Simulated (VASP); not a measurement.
# RbCl (Fm-3m) in VASP: further runs

RbCl is run at these levels: BLYP; tasks: single point, relaxation of cell and atoms.

Program: VASP 6.6.1. These are calculated values, not measurements. Logs are shortened: lines on timing, memory, paths and dates and some standing lists are left out, and cuts for length are marked.

## Step 1: The cell of the first run

Symmetry: Fm-3m, No. 225, cubic system. Conventional cell: a = 6.808 Å, b = 6.808 Å, c = 6.808 Å, α = 90.00°, β = 90.00°, γ = 90.00°. Within 4.5 Å of Rb (site symmetry m-3m) lie 6 Cl at 3.40 Å. Within 4.5 Å of Cl (site symmetry m-3m) lie 6 Rb at 3.40 Å.

## Step 2: Single point, BLYP

INCAR reads:

```
  PREC = Accurate
  ENCUT = 520
  EDIFF = 1E-7
  ISMEAR = 0
  SIGMA = 0.02
  LREAL = False
  LASPH = True
  NELM = 80
  ALGO = Normal
  ISIF = 2
  LWAVE = False
  LCHARG = True
  GGA = B5
  ALDAX = 1.0
  AGGAX = 1.0
  AGGAC = 1.0
  ALDAC = 0.0
  LELF = True
  LVHAR = True
  NBANDS = 15
```

KPOINTS reads:

```
Automatic mesh
0
Gamma
  6 6 6
```

POSCAR reads:

```
RbCl
1.0
    0.0000000000      3.4041997533      3.4041997533
    3.4041997533      0.0000000000      3.4041997533
    3.4041997533      3.4041997533      0.0000000000
Rb Cl
1 1
Direct
    0.0000000000      0.0000000000      0.0000000000
    0.5000000000      0.5000000000      0.5000000000
```

Potentials or basis: VASP PAW PBE potentials, release 64 (Rb_sv, Cl).

The run is started by

```bash
cat potpaw_PBE.64/Rb_sv/POTCAR potpaw_PBE.64/Cl/POTCAR > POTCAR
mpirun -np 1 vasp_std > vasp.out
```

OUTCAR:

```text
PREC = Accurate
   ENCUT = 520
   EDIFF = 1E-7
   ISMEAR = 0
   LREAL = False
   LASPH = True
   NELM = 80
   ISIF = 2
   GGA = B5

 ion  position               nearest neighbor table
   1  0.000  0.000  0.000-   2 3.40   2 3.40   2 3.40   2 3.40   2 3.40   2 3.40
   2  0.500  0.500  0.500-   1 3.40   1 3.40   1 3.40   1 3.40   1 3.40   1 3.40

  LATTYP: Found a face centered cubic cell.
 ALAT       =     6.8083995066

  Lattice vectors:

 A1 = (   0.0000000000,   3.4041997533,   3.4041997533)
 A2 = (   3.4041997533,   0.0000000000,   3.4041997533)
 A3 = (   3.4041997533,   3.4041997533,   0.0000000000)

Analysis of symmetry for initial positions (statically):
=====================================================================
 Subroutine PRICEL returns:
 Original cell was already a primitive cell.

 Routine SETGRP: Setting up the symmetry group for a
 face centered cubic supercell.

 Subroutine GETGRP returns: Found 48 space group operations
 (whereof 48 operations were pure point group operations)
 out of a pool of 48 trial point group operations.

The static configuration has the point symmetry O_h .

Analysis of symmetry for dynamics (positions and initial velocities):
=====================================================================
 Subroutine PRICEL returns:
 Original cell was already a primitive cell.

 Routine SETGRP: Setting up the symmetry group for a
 face centered cubic supercell.

 Subroutine GETGRP returns: Found 48 space group operations
 (whereof 48 operations were pure point group operations)
 out of a pool of 48 trial point group operations.

The dynamic configuration has the point symmetry O_h .

 Subroutine INISYM returns: Found 48 space group operations
 (whereof 48 operations are pure point group operations),
 and found     1 'primitive' translations

----------------------------------------------------------------------------------------

                                     Primitive cell

  volume of cell :      78.8997

  direct lattice vectors                    reciprocal lattice vectors
     0.000000000  3.404199753  3.404199753    -0.146877397  0.146877397  0.146877397
     3.404199753  0.000000000  3.404199753     0.146877397 -0.146877397  0.146877397
     3.404199753  3.404199753  0.000000000     0.146877397  0.146877397 -0.146877397

  length of vectors
     4.814265460  4.814265460  4.814265460     0.254399115  0.254399115  0.254399115

  position of ions in fractional coordinates (direct lattice)
     0.000000000  0.000000000  0.000000000
     0.500000000  0.500000000  0.500000000

  ion indices of the primitive-cell ions
   primitive index   ion index
                 1           1
                 2           2

----------------------------------------------------------------------------------------

 KPOINTS: Automatic mesh

Automatic generation of k-mesh.
 Grid dimensions read from file:
 generate k-points for:    6    6    6

 Generating k-lattice:

  Cartesian coordinates                     Fractional coordinates (reciprocal lattice)
    -0.024479566  0.024479566  0.024479566     0.166666667  0.000000000  0.000000000
     0.024479566 -0.024479566  0.024479566     0.000000000  0.166666667  0.000000000
     0.024479566  0.024479566 -0.024479566     0.000000000  0.000000000  0.166666667

  Length of vectors
     0.042399852  0.042399852  0.042399852

  Shift w.r.t. Gamma in fractional coordinates (k-lattice)
     0.000000000  0.000000000  0.000000000

 Subroutine IBZKPT returns following result:
 ===========================================

 Found     16 irreducible k-points:

 Following reciprocal coordinates:
            Coordinates               Weight
  0.000000  0.000000  0.000000      1.000000
  0.166667  0.000000  0.000000      8.000000
  0.333333  0.000000  0.000000      8.000000
  0.500000  0.000000  0.000000      4.000000
  0.166667  0.166667  0.000000      6.000000
  0.333333  0.166667  0.000000     24.000000
[... 8 lines left out ...]
 -0.333333  0.333333  0.166667     24.000000
 -0.333333  0.500000  0.166667     12.000000
   k-points           NKPTS =     16   k-points in BZ     NKDIM =     16   number of bands    NBANDS=     15
   number of dos      NEDOS =    301   number of ions     NIONS =      2
   total plane-waves  NPLWV =  46656
   dimension x,y,z NGX =    36 NGY =   36 NGZ =   36
   dimension x,y,z NGXF=    72 NGYF=   72 NGZF=   72
   ions per type =               1   1
   NGX,Y,Z   is equivalent  to a cutoff of  12.43, 12.43, 12.43 a.u.
   NGXF,Y,Z  is equivalent  to a cutoff of  24.86, 24.86, 24.86 a.u.
 SYSTEM =  unknown system
   PREC   = accura    normal or accurate (medium, high low for compatibility)
   ISTART =      0    job   : 0-new  1-cont  2-samecut
   ICHARG =      2    charge: 1-file 2-atom 10-const
   ISPIN  =      1    spin polarized calculation?
   LNONCOLLINEAR =      F non collinear calculations
   LSORBIT =      F    spin-orbit coupling
   LASPH  =      T    aspherical Exc in radial PAW
   ENCUT  =  520.0 eV  38.22 Ry    6.18 a.u.   8.95  8.95  8.95*2*pi/ulx,y,z
   NELM   =     80;   NELMIN=  2; NELMDL= -5     # of ELM steps
   EDIFF  = 0.1E-06   stopping-criterion for ELM
   LREAL  =      F    real-space projection
   EDIFFG = 0.1E-05   stopping-criterion for IOM
   NSW    =      0    number of steps for IOM
   IBRION =     -1    ionic relax: 0-MD 1-quasi-New 2-CG
   NFREE  =      0    steps in history (QN), initial steepest desc. (CG)
   ISIF   =      2    stress and relaxation
   ISYM   =      2    0-nonsym 1-usesym 2-fastsym
   POTIM  = 0.5000    time-step for ionic-motion
   TEBEG  =    0.0;   TEEND  =   0.0 temperature during run
   PSTRESS=    0.0 pullay stress
   NELECT =      16.0000    total number of electrons
   NUPDOWN=      -1.0000    fix difference up-down
   EMIN   =  10.00;   EMAX   =-10.00  energy-range for DOS
   EFERMI =   0.00;   METHOD = LEGACY
   ISMEAR =     0;   SIGMA  =   0.02  broadening in eV -4-tet -1-fermi 0-gaus
   EFERMI_NEDOS =   21; number of points for ismear=-14 and -15
   IALGO  =     38    algorithm
   IMIX   =      4    mixing-type and parameters
     AMIX     =   0.40;   BMIX     =  1.00
     AMIX_MAG =   1.60;   BMIX_MAG =  1.00
  volume/ion in A,a.u.               =      39.45       266.22
  Fermi-wavevector in a.u.,A,eV,Ry     =   0.961811  1.817559 12.586486  0.925081
  Thomas-Fermi vector in A             =   2.091216
   LORBIT       =      0    0 simple, 1 ext, 2 COOP (PROOUT), +10 PAW based schemes
   GGA     = B5    functional components
   LHFCALC =     F    Hartree Fock is set to
   AEXX    =    0.0000 exact exchange contribution
   IVDW    =     0    specifies the selected vdW correction
   LEPSILON=     F    determine dielectric tensor
   LRPA    =     F    only Hartree local field effects (RPA)
 non-spin polarized calculation
 Gauss-broadening in eV      SIGMA  =   0.02
  energy-cutoff  :      520.00
  volume of cell :       78.90
 maximum number of plane-waves:      2158
   NGX = 17   NGY = 17   NGZ = 17

 number of electron      15.9999998 magnetization

 Free energy of the ion-electron system (eV)
  ---------------------------------------------------
  ext. energy  EPLUGINS =         0.00000000
  ---------------------------------------------------
  free energy    TOTEN  =        -6.31404732 eV

  energy without entropy =       -6.31404732  energy(sigma->0) =       -6.31404732

 E-fermi :  -1.8383     XC(G=0):  -6.7072

 val. band max:       -1.9652765282   @ k =   0.0000   0.0000   0.0000
 cond. band min:       2.7080352316   @ k =   0.0000   0.0000   0.0000
 fundamental gap:      4.6733117599
 Fermi energy:        -1.8383036999

 k-point     1 :       0.0000    0.0000    0.0000
  band No.  band energies     occupation
      1     -26.0979      2.00000
      2     -13.8590      2.00000
      3     -10.1893      2.00000
      4     -10.1893      2.00000
      5     -10.1893      2.00000
      6      -1.9653      2.00000
      7      -1.9653      2.00000
      8      -1.9653      2.00000
      9       2.7080      0.00000
     10       5.8725      0.00000
     11       5.8725      0.00000
     12       5.8725      0.00000
     13       6.8081      0.00000
     14       6.8081      0.00000
     15       9.9535      0.00000

 k-point     2 :       0.1667    0.0000    0.0000
  band No.  band energies     occupation
      1     -26.0955      2.00000
      2     -13.8685      2.00000
      3     -10.1920      2.00000
      4     -10.1920      2.00000
      5     -10.1872      2.00000
      6      -2.1796      2.00000
      7      -2.0342      2.00000
      8      -2.0342      2.00000
      9       3.2701      0.00000
     10       5.7178      0.00000
     11       6.1817      0.00000
     12       6.1817      0.00000
     13       7.1502      0.00000
     14       7.1502      0.00000
     15      10.8829      0.00000

 k-point     3 :       0.3333    0.0000    0.0000
  band No.  band energies     occupation
      1     -26.0908      2.00000
      2     -13.8874      2.00000
      3     -10.1974      2.00000
      4     -10.1974      2.00000
      5     -10.1832      2.00000
      6      -2.5367      2.00000
      7      -2.1656      2.00000
      8      -2.1656      2.00000
      9       4.5369      0.00000
     10       5.6559      0.00000
     11       7.0221      0.00000
     12       7.0221      0.00000
     13       8.0277      0.00000
     14       8.0277      0.00000
     15      10.1048      0.00000

 k-point     4 :       0.5000    0.0000    0.0000
  band No.  band energies     occupation
      1     -26.0884      2.00000
      2     -13.8967      2.00000
      3     -10.2000      2.00000
      4     -10.2000      2.00000
      5     -10.1813      2.00000
      6      -2.6914      2.00000
      7      -2.2285      2.00000
      8      -2.2285      2.00000
      9       5.4702      0.00000
     10       5.6220      0.00000
     11       7.7272      0.00000
     12       7.7272      0.00000
     13       8.9904      0.00000
     14       8.9904      0.00000
     15       9.1731      0.00000
[... 163 lines left out ...]
 k-point    14 :       0.5000    0.3333    0.1667
  band No.  band energies     occupation
      1     -26.0878      2.00000
      2     -13.8611      2.00000
      3     -10.2656      2.00000
      4     -10.2509      2.00000
      5     -10.1970      2.00000
      6      -2.4549      2.00000
      7      -2.1947      2.00000
      8      -2.1156      2.00000
      9       5.1148      0.00000
     10       5.1190      0.00000
     11       7.2764      0.00000
     12       7.8788      0.00000
     13       8.0135      0.00000
     14       8.3096      0.00000
     15       9.0880      0.00000

 k-point    15 :      -0.3333    0.3333    0.1667
  band No.  band energies     occupation
      1     -26.0863      2.00000
      2     -13.8560      2.00000
      3     -10.2846      2.00000
      4     -10.2810      2.00000
      5     -10.1879      2.00000
      6      -2.4258      2.00000
      7      -2.2043      2.00000
      8      -2.1970      2.00000
      9       5.5365      0.00000
     10       5.5796      0.00000
     11       7.0589      0.00000
     12       7.0782      0.00000
     13       8.5027      0.00000
     14       9.0283      0.00000
     15       9.4796      0.00000

 k-point    16 :      -0.3333    0.5000    0.1667
  band No.  band energies     occupation
      1     -26.0856      2.00000
      2     -13.8365      2.00000
      3     -10.3386      2.00000
      4     -10.2855      2.00000
      5     -10.2044      2.00000
      6      -2.2639      2.00000
      7      -2.2432      2.00000
      8      -2.1391      2.00000
      9       4.8835      0.00000
     10       6.2689      0.00000
     11       6.3035      0.00000
     12       7.3337      0.00000
     13       8.4287      0.00000
     14       9.1940      0.00000
     15       9.6274      0.00000

------------------------ aborting loop because EDIFF is reached ----------------------------------------

  FORCE on cell =-STRESS in cart. coord.  units (eV):
  Direction    XX          YY          ZZ          XY          YZ          ZX
  --------------------------------------------------------------------------------------
  -------------------------------------------------------------------------------------
  Total       -0.0079152     -0.0079152     -0.0079152     -0.0000000      0.0000000      0.0000000
  in kB       -0.1607304     -0.1607304     -0.1607304     -0.0000000      0.0000000      0.0000000
  external PRESSURE =      -0.1607304 kB  Pullay stress =       0.0000000 kB

 VOLUME and BASIS-vectors are now :
 -----------------------------------------------------------------------------
  energy-cutoff  :      520.00
  volume of cell :       78.90
      direct lattice vectors                 reciprocal lattice vectors
     0.000000000  3.404199753  3.404199753    -0.146877397  0.146877397  0.146877397
     3.404199753  0.000000000  3.404199753     0.146877397 -0.146877397  0.146877397
     3.404199753  3.404199753  0.000000000     0.146877397  0.146877397 -0.146877397

 POSITION                                       TOTAL-FORCE (eV/Angst)
 -----------------------------------------------------------------------------------
      0.00000      0.00000      0.00000         0.000000     -0.000000      0.000000
      3.40420      3.40420      3.40420        -0.000000      0.000000     -0.000000
 -----------------------------------------------------------------------------------
    total drift:                                0.000000      0.000000      0.000000

  FREE ENERGIE OF THE ION-ELECTRON SYSTEM (eV)
  ---------------------------------------------------
  free  energy   TOTEN  =        -6.3140473181 eV

  energy  without entropy=       -6.3140473181  energy(sigma->0) =       -6.31404732
```

It took 49 s on 1 thread of AMD EPYC 7R13, shared host; peak memory 0.18 GiB.

What came out:

```yaml
Free_energy: -6.3140 eV
Pressure: 0.0 GPa
Band_gap_on_the_k_mesh: 4.67 eV, direct
```

Caveat: the PAW data sets were made with another functional, which shifts forces and pressure a little. As with any semilocal functional, this BLYP gap is likely too small.

## Step 3: Relaxation of cell and atoms, BLYP

This run uses another cell than the first one, of 35.09 Å³/atom, 0.890 times its volume.

INCAR reads:

```
AGGAC = 1.0
AGGAX = 1.0
ALDAC = 0.0
ALDAX = 1.0
ALGO = Normal
EDIFF = 1E-6
EDIFFG = -0.005
ENCUT = 600
GGA = B5
IBRION = 2
ISIF = 3
ISMEAR = 0
LASPH = True
LCHARG = False
LREAL = False
LWAVE = False
NELM = 60
NSW = 80
PREC = Accurate
SIGMA = 0.02
```

KPOINTS reads:

```
k-points
0
Gamma
  6 6 6
```

POSCAR reads:

```
RbCl
1.0
    0.0000000000      3.2740000000      3.2740000000
    3.2740000000      0.0000000000      3.2740000000
    3.2740000000      3.2740000000      0.0000000000
Rb Cl
1 1
Direct
    0.0000000000      0.0000000000      0.0000000000
    0.5000000000      0.5000000000      0.5000000000
```

Potentials or basis: VASP PAW PBE potentials, release 64 (Rb_sv, Cl).

The run is started by

```bash
cat potpaw_PBE.64/Rb_sv/POTCAR potpaw_PBE.64/Cl/POTCAR > POTCAR
mpirun -np 1 vasp_std > vasp.out
```

Run time: 3 min. Hardware: 1 thread of AMD EPYC 7R13, shared host; peak memory 0.22 GiB.

Results (log left out):

- Free energy: -6.3154 eV
- Relaxed volume: 39.47 Å³/atom
- Relaxed cell: a = 4.815 Å, b = 4.815 Å, c = 4.815 Å, α = 60.00°, β = 60.00°, γ = 60.00°
- Space group after relaxing (to 0.05 Å): Fm-3m (No. 225)
- Energy gained by relaxing: 25.0 meV/atom
- Ionic steps: 5
- Pressure after relaxing: 0.0 GPa
- Band gap on the k mesh: 4.67 eV, direct

The path:
| step | energy change (eV) | largest force (eV/Å) | pressure (GPa) | volume (Å³) |
| --- | --- | --- | --- | --- |
| 1 | 0.0000 | 0.0000 | 2.04 | 70.19 |
| 2 | -0.0402 | 0.0000 | 0.82 | 74.82 |
| 3 | -0.0486 | 0.0000 | -0.27 | 80.69 |
| 4 | -0.0501 | 0.0000 | -0.03 | 79.12 |
| 5 | -0.0501 | 0.0000 | 0.00 | 78.93 |

Final structure:
```
CELL_PARAMETERS angstrom
0.00000 3.40465 3.40465
3.40465 0.00000 3.40465
3.40465 3.40465 0.00000
ATOMIC_POSITIONS crystal
Rb 0.00000 0.00000 0.00000
Cl 0.50000 0.50000 0.50000
```

Levels at points of the mesh, in eV from the valence-band top:
| k point | band 4 | band 5 | band 6 | band 7 | band 8 | band 9 | band 10 | band 11 | band 12 |
| --- | --- | --- | --- | --- | --- | --- | --- | --- | --- |
| (0.00, 0.00, 0.00) | -8.22 | -8.22 | 0.00 | 0.00 | 0.00 | 4.67 | 7.84 | 7.84 | 7.84 |
| (0.50, 0.00, 0.00) | -8.24 | -8.22 | -0.73 | -0.26 | -0.26 | 7.43 | 7.59 | 9.69 | 9.69 |
| (0.50, 0.50, 0.00) | -8.29 | -8.29 | -0.32 | -0.10 | -0.10 | 6.24 | 7.53 | 9.21 | 9.76 |

Caveat: the PAW data sets were made with another functional, which shifts forces and pressure a little; the volume moved by +12 % from the deposited cell, more than functionals usually miss.
